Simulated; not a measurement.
# Structure relaxation of Li15Si4

Theory: DFT PBE, scalar-relativistic, plane waves, PAW.

The start is a database structure of Li15Si4, space group I-43d (No. 220).

Input of the last, converged step (default PAW datasets):

```yaml
crystal:
  lattice:
    - [-5.2780159198, 5.2780159198, 5.2780159198]
    - [5.2780159198, -5.2780159198, 5.2780159198]
    - [5.2780159198, 5.2780159198, -5.2780159198]
  atoms:
    - { symbol: Li, position: [0.58525295, 0.47069823, 0.8103046] }
    - { symbol: Li, position: [0.375, 0.625, 0.75] }
    - { symbol: Li, position: [0.02930177, 0.61455472, 0.33960637] }
    - { symbol: Li, position: [0.6896954, 0.16039363, 0.77494835] }
    - { symbol: Li, position: [0.72505165, 0.88544528, 0.91474705] }
    - { symbol: Li, position: [0.66039363, 0.1896954, 0.27494835] }
    - { symbol: Li, position: [0.16039363, 0.77494835, 0.6896954] }
    - { symbol: Li, position: [0.52930177, 0.83960637, 0.11455472] }
    - { symbol: Li, position: [0.38544528, 0.22505165, 0.41474705] }
    - { symbol: Li, position: [0.47069823, 0.8103046, 0.58525295] }
    - { symbol: Li, position: [0.61455472, 0.33960637, 0.02930177] }
    - { symbol: Li, position: [0.27494835, 0.66039363, 0.1896954] }
    - { symbol: Li, position: [0.625, 0.75, 0.375] }
    - { symbol: Li, position: [0.77494835, 0.6896954, 0.16039363] }
    - { symbol: Li, position: [0.875, 0.25, 0.125] }
    - { symbol: Li, position: [0.22505165, 0.41474705, 0.38544528] }
    - { symbol: Li, position: [0.83960637, 0.11455472, 0.52930177] }
    - { symbol: Li, position: [0.3103046, 0.97069823, 0.08525295] }
    - { symbol: Li, position: [0.11455472, 0.52930177, 0.83960637] }
    - { symbol: Li, position: [0.25, 0.125, 0.875] }
    - { symbol: Li, position: [0.8103046, 0.58525295, 0.47069823] }
    - { symbol: Li, position: [0.33960637, 0.02930177, 0.61455472] }
    - { symbol: Li, position: [0.1896954, 0.27494835, 0.66039363] }
    - { symbol: Li, position: [0.88544528, 0.91474705, 0.72505165] }
    - { symbol: Li, position: [0.08525295, 0.3103046, 0.97069823] }
    - { symbol: Li, position: [0.91474705, 0.72505165, 0.88544528] }
    - { symbol: Li, position: [0.97069823, 0.08525295, 0.3103046] }
    - { symbol: Li, position: [0.125, 0.875, 0.25] }
    - { symbol: Li, position: [0.41474705, 0.38544528, 0.22505165] }
    - { symbol: Li, position: [0.75, 0.375, 0.625] }
    - { symbol: Si, position: [0.91455507, 0.5, 0.0] }
    - { symbol: Si, position: [0.0, 0.91455507, 0.5] }
    - { symbol: Si, position: [0.41455507, 0.5, 0.0] }
    - { symbol: Si, position: [0.08544493, 0.08544493, 0.08544493] }
    - { symbol: Si, position: [0.58544493, 0.58544493, 0.58544493] }
    - { symbol: Si, position: [0.0, 0.41455507, 0.5] }
    - { symbol: Si, position: [0.5, 0.0, 0.41455507] }
    - { symbol: Si, position: [0.5, 0.0, 0.91455507] }
basis:
  ecutwfc: 420
kpoints:
  mp_grid: { grid: [6, 6, 6] }
hamiltonian:
  xc: pbe
scf:
  occupations: { method: gaussian, width: 0.1 }
output:
  forces: true
  stress: true
  eigenvalues: true
relax:
  adjacent_minimum: "off"
  f_tol: 0.01
  max_steps: 80
  cell: { stress_tol: 0.05 }
```

Launched as:

```bash
dft run input.yaml --threads 1 --pin off --max-ram 2560MiB --backend cpu --events-out ev --progress --plain --runs-dir out
```

It took 8.7 min on 1 thread of Arm Neoverse V1 (shared host), peak memory 1.2 GiB.

End of the output:

```
--- Forces (eV/Å), atoms counted from 1 ---
  atom   1  Li     0.00323223     0.00396282     0.00242705
  atom   2  Li     0.00000000     0.00000000     0.00000000
  atom   3  Li     0.00396282    -0.00242705    -0.00323223
  atom   4  Li     0.00242705    -0.00323223    -0.00396282
  atom   5  Li    -0.00396282    -0.00242705     0.00323223
  atom   6  Li    -0.00323223     0.00242705    -0.00396282
  atom   7  Li    -0.00323223    -0.00396282     0.00242705
  atom   8  Li     0.00396282    -0.00323223    -0.00242705
  atom   9  Li    -0.00242705    -0.00396282     0.00323223
  atom  10  Li     0.00396282     0.00242705     0.00323223
  atom  11  Li    -0.00242705    -0.00323223     0.00396282
  atom  12  Li    -0.00396282    -0.00323223     0.00242705
  atom  13  Li     0.00000000     0.00000000     0.00000000
  atom  14  Li    -0.00396282     0.00242705    -0.00323223
  atom  15  Li     0.00000000     0.00000000     0.00000000
  atom  16  Li    -0.00396282     0.00323223    -0.00242705
  atom  17  Li    -0.00323223    -0.00242705     0.00396282
  atom  18  Li     0.00242705     0.00396282     0.00323223
  atom  19  Li    -0.00242705     0.00396282    -0.00323223
  atom  20  Li     0.00000000     0.00000000     0.00000000
  atom  21  Li     0.00242705     0.00323223     0.00396282
  atom  22  Li    -0.00323223     0.00396282    -0.00242705
  atom  23  Li     0.00242705    -0.00396282    -0.00323223
  atom  24  Li    -0.00242705     0.00323223    -0.00396282
  atom  25  Li     0.00323223     0.00242705     0.00396282
  atom  26  Li     0.00323223    -0.00396282    -0.00242705
  atom  27  Li     0.00396282     0.00323223     0.00242705
  atom  28  Li     0.00000000     0.00000000     0.00000000
  atom  29  Li     0.00323223    -0.00242705    -0.00396282
  atom  30  Li     0.00000000     0.00000000     0.00000000
  atom  31  Si    -0.00136202     0.00136202     0.00136202
  atom  32  Si     0.00136202    -0.00136202     0.00136202
  atom  33  Si    -0.00136202     0.00136202     0.00136202
  atom  34  Si    -0.00136202    -0.00136202    -0.00136202
  atom  35  Si    -0.00136202    -0.00136202    -0.00136202
  atom  36  Si     0.00136202    -0.00136202     0.00136202
  atom  37  Si     0.00136202     0.00136202    -0.00136202
  atom  38  Si     0.00136202     0.00136202    -0.00136202
  max |Σ_I F_I| component: 5.40e-17 eV/Å
--- Stress (GPa, compression-positive) ---
       -0.009391       0.000000       0.000000
        0.000000      -0.009391       0.000000
        0.000000       0.000000      -0.009391
  P = ⅓ Tr σ = -0.0094 GPa (-0.094 kbar)
--- Relaxed structure (3 steps of the walk, 3 accepted, 1 SCFs on fresh bases) ---
  F+E_penalty+E_count = -11236.31956960 eV   max|allowed force component| = 3.963e-3 eV/Å   (the final SCF, on the basis selected at the relaxed cell)
  cell:  # Å, volume = 593.0786 Å³
    - [-5.292783, 5.292783, 5.292783]
    - [5.292783, -5.292783, 5.292783]
    - [5.292783, 5.292783, -5.292783]
  atoms:
    - { symbol: Li, position: [0.585954, 0.468769, 0.809385] }
    - { symbol: Li, position: [0.375, 0.625, 0.75] }
    - { symbol: Li, position: [0.031231, 0.617184, 0.340615] }
    - { symbol: Li, position: [0.690615, 0.159385, 0.776569] }
    - { symbol: Li, position: [0.723431, 0.882816, 0.914046] }
    - { symbol: Li, position: [0.659385, 0.190615, 0.276569] }
    - { symbol: Li, position: [0.159385, 0.776569, 0.690615] }
    - { symbol: Li, position: [0.531231, 0.840615, 0.117184] }
    - { symbol: Li, position: [0.382816, 0.223431, 0.414046] }
    - { symbol: Li, position: [0.468769, 0.809385, 0.585954] }
    - { symbol: Li, position: [0.617184, 0.340615, 0.031231] }
    - { symbol: Li, position: [0.276569, 0.659385, 0.190615] }
    - { symbol: Li, position: [0.625000, 0.750000, 0.375] }
    - { symbol: Li, position: [0.776569, 0.690615, 0.159385] }
    - { symbol: Li, position: [0.875, 0.25, 0.125000] }
    - { symbol: Li, position: [0.223431, 0.414046, 0.382816] }
    - { symbol: Li, position: [0.840615, 0.117184, 0.531231] }
    - { symbol: Li, position: [0.309385, 0.968769, 0.085954] }
    - { symbol: Li, position: [0.117184, 0.531231, 0.840615] }
    - { symbol: Li, position: [0.25, 0.125000, 0.875] }
    - { symbol: Li, position: [0.809385, 0.585954, 0.468769] }
    - { symbol: Li, position: [0.340615, 0.031231, 0.617184] }
    - { symbol: Li, position: [0.190615, 0.276569, 0.659385] }
    - { symbol: Li, position: [0.882816, 0.914046, 0.723431] }
    - { symbol: Li, position: [0.085954, 0.309385, 0.968769] }
    - { symbol: Li, position: [0.914046, 0.723431, 0.882816] }
    - { symbol: Li, position: [0.968769, 0.085954, 0.309385] }
    - { symbol: Li, position: [0.125, 0.875, 0.250000] }
    - { symbol: Li, position: [0.414046, 0.382816, 0.223431] }
    - { symbol: Li, position: [0.75, 0.375, 0.625] }
    - { symbol: Si, position: [0.915483, 0.5, 0.0] }
    - { symbol: Si, position: [0.0, 0.915483, 0.5] }
    - { symbol: Si, position: [0.415483, 0.5, 0.0] }
    - { symbol: Si, position: [0.084517, 0.084517, 0.084517] }
    - { symbol: Si, position: [0.584517, 0.584517, 0.584517] }
    - { symbol: Si, position: [0.0, 0.415483, 0.5] }
    - { symbol: Si, position: [0.5, 0.0, 0.415483] }
    - { symbol: Si, position: [0.5, 0.0, 0.915483] }
```

Absolute energies hang on the potentials; compare differences alone.

The result has space group I-43d (No. 220). Around Li on Wyckoff site e (24 atoms of the primitive cell) lie 3 Si at 2.61–2.80 Å, 5 Li at 2.65–2.81 Å, 2 Li at 2.99 Å and 3 Li at 3.24–3.30 Å; Li on Wyckoff site b (6 atoms of the primitive cell) has 8 Li at 2.73–2.78 Å and 4 Si at 2.86 Å; Si is coordinated by 12 Li at 2.61–2.86 Å.

Against the elements it lies at -0.24 eV/atom. The zero of energy is the elements' standard structures at the same level; no fitted shifts are applied.

The k mesh leaves about 4 meV/atom of noise in metals.

Symmetry constrained the relaxation, so the result can be a saddle point.